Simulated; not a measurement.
Geometry optimisation: input, command and trajectory.

```yaml
crystal:
  lattice:
    - [2.8371818333, 0.0, 0.0]
    - [0.0, 2.8371818333, 0.0]
    - [0.0, 0.0, 3.0510845475]
  atoms:
    - { symbol: Ti, position: [0.5, 0.5, 0.5] }
    - { symbol: Ni, position: [0.0, 0.0, 0.0] }
basis:
  ecutwfc: 420
kpoints:
  mp_grid: { grid: [18, 18, 18] }
hamiltonian:
  xc: pbesol
scf:
  occupations: { method: gaussian, width: 0.1 }
output:
  forces: true
  stress: true
  eigenvalues: true
  write_density: true
  write_potential: true
  elf: true
  volumetric_format: npy
relax:
  adjacent_minimum: "off"
  f_tol: 0.008
  max_steps: 40
  cell: { stress_tol: 0.015, fix: [a, b, gamma] }
```

```bash
dft run input.yaml --threads 1 --pin off --max-ram 2560MiB --backend cpu --events-out ev --progress --plain --runs-dir out
```

Method: DFT PBEsol, scalar-relativistic, plane waves, PAW.

Of 8 frames 7 are shown, positions in Å and forces in eV/Å; the SCF threshold varies from step to step. Steps run on the plane waves of an earlier cell, with a Pulay correction in the pressure. The basis is chosen afresh for the last frame, the zero of the energies, and at times for earlier ones too; energy and pressure can step there, also at an unchanged geometry. Where two frames share a geometry here, they differ by under 2 meV/atom and 0.3 GPa.

```xyz
2
Lattice="2.8372 0.0000 0.0000 0.0000 2.8372 0.0000 0.0000 0.0000 3.0511" Properties=species:S:1:pos:R:3:forces:R:3 pbc="T T T" step=1 free_energy_over_end_meV_per_atom=23.89 pressure_GPa=12.80
Ti    1.4186    1.4186    1.5255    0.0000    0.0000    0.0000
Ni    0.0000    0.0000    0.0000    0.0000    0.0000    0.0000
2
Lattice="2.8372 0.0000 0.0000 0.0000 2.8372 0.0000 0.0000 0.0000 3.1495" Properties=species:S:1:pos:R:3:forces:R:3 pbc="T T T" step=2 free_energy_over_end_meV_per_atom=4.15 pressure_GPa=5.70
Ti    1.4186    1.4186    1.5747    0.0000    0.0000    0.0000
Ni    0.0000    0.0000    0.0000    0.0000    0.0000    0.0000
2
Lattice="2.8372 0.0000 0.0000 0.0000 2.8372 0.0000 0.0000 0.0000 3.2088" Properties=species:S:1:pos:R:3:forces:R:3 pbc="T T T" step=3 free_energy_over_end_meV_per_atom=0.44 pressure_GPa=1.89
Ti    1.4186    1.4186    1.6044    0.0000    0.0000    0.0000
Ni    0.0000    0.0000    0.0000    0.0000    0.0000    0.0000
2
Lattice="2.8372 0.0000 0.0000 0.0000 2.8372 0.0000 0.0000 0.0000 3.2187" Properties=species:S:1:pos:R:3:forces:R:3 pbc="T T T" step=4 free_energy_over_end_meV_per_atom=0.37 pressure_GPa=1.29
Ti    1.4186    1.4186    1.6093    0.0000    0.0000    0.0000
Ni    0.0000    0.0000    0.0000    0.0000    0.0000    0.0000
2
Lattice="2.8372 0.0000 0.0000 0.0000 2.8372 0.0000 0.0000 0.0000 3.2190" Properties=species:S:1:pos:R:3:forces:R:3 pbc="T T T" step=5 free_energy_over_end_meV_per_atom=0.37 pressure_GPa=1.27
Ti    1.4186    1.4186    1.6095    0.0000    0.0000    0.0000
Ni    0.0000    0.0000    0.0000    0.0000    0.0000    0.0000
2
Lattice="2.8372 0.0000 0.0000 0.0000 2.8372 0.0000 0.0000 0.0000 3.2190" Properties=species:S:1:pos:R:3:forces:R:3 pbc="T T T" step=6 free_energy_over_end_meV_per_atom=0.01 pressure_GPa=1.34
Ti    1.4186    1.4186    1.6095    0.0000    0.0000    0.0000
Ni    0.0000    0.0000    0.0000    0.0000    0.0000    0.0000
2
Lattice="2.8372 0.0000 0.0000 0.0000 2.8372 0.0000 0.0000 0.0000 3.2218" Properties=species:S:1:pos:R:3:forces:R:3 pbc="T T T" step=8 free_energy_over_end_meV_per_atom=0.00 pressure_GPa=1.18
Ti    1.4186    1.4186    1.6109    0.0000    0.0000    0.0000
Ni    0.0000    0.0000    0.0000    0.0000    0.0000    0.0000
```

Time: 100 s on 1 thread of Arm Neoverse V2, with other jobs on the host, peak memory 0.54 GiB.

Spin polarisation was left out, and a magnetic state may lie lower.